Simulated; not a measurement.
## What a change of settings does to a run on LiPb

The cell comes from COD entry 1523130, which wasn't checked; take it as a given geometry. The listed cell was then made from it by scaling, straining or moving an atom.

First run: DFT, PBE, all-electron LAPW, scalar-relativistic.

Command: `dft run input.yaml --threads 1 --pin off --max-ram 2048MiB --backend cpu --events-out ev --progress --plain --runs-dir out` The run took 68 s on 1 thread of Arm Neoverse V1 (shared host).

```yaml
crystal:
  lattice:
    - [2.4935, 1.4396228962, 2.0626666667]
    - [-2.4935, 1.4396228962, 2.0626666667]
    - [0.0, -2.8792457924, 2.0626666667]
  atoms:
    - { symbol: Li, position: [0.49180134, 0.49553909, 0.4991692] }
    - { symbol: Pb, position: [0.00304548, -0.01273901, 0.02050111] }
kpoints:
  mp_grid: { grid: [6, 6, 6] }
scf:
  occupations: { method: fermi_dirac, width: 0.05 }
hamiltonian:
  xc: pbe
  pseudopotentials: { kind: all_electron, lapw: { basis_error: 0.001 } }
output:
  forces: true
  stress: true
relax:
  f_tol: 0.01
  max_steps: 80
```

Result: converged; relaxed volume 22.213 Å³/atom; 20 SCF iterations in all.

No spin–orbit coupling, which matters for the heavy atoms here.

A second input differs as follows:

```diff
@@ -10,5 +10,6 @@
   mp_grid: { grid: [6, 6, 6] }
 scf:
-  occupations: { method: fermi_dirac, width: 0.05 }
+  occupations: { method: fermi_dirac, width: 1.0 }
+  max_iter: 100
 hamiltonian:
   xc: pbe
```

Task: What is wrong with it, and what does the program do?

Result: The fault is a smearing of electronvolts. The run converged; energy at zero smearing +25.1 meV/atom from the first run; relaxed volume 22.213 Å³/atom; 19 SCF iterations in all. Such numbers aren't properties of the crystal. The log ends:
```
  P = ⅓ Tr σ = 4.9202 GPa (49.202 kbar)
--- Relaxed structure (4 steps of the walk, 4 accepted, 0 SCFs on fresh bases) ---
  F+E_penalty+E_count = -568273.05597030 eV   max|allowed force component| = 1.779e-3 eV/Å
  atoms:
    - { symbol: Li, position: [0.4975545945440968, 0.49129535086299303, 0.5100433061089653] }
    - { symbol: Pb, position: [-0.0027077745440967456, -0.008495270862992978, 0.009627003891034741] }
```
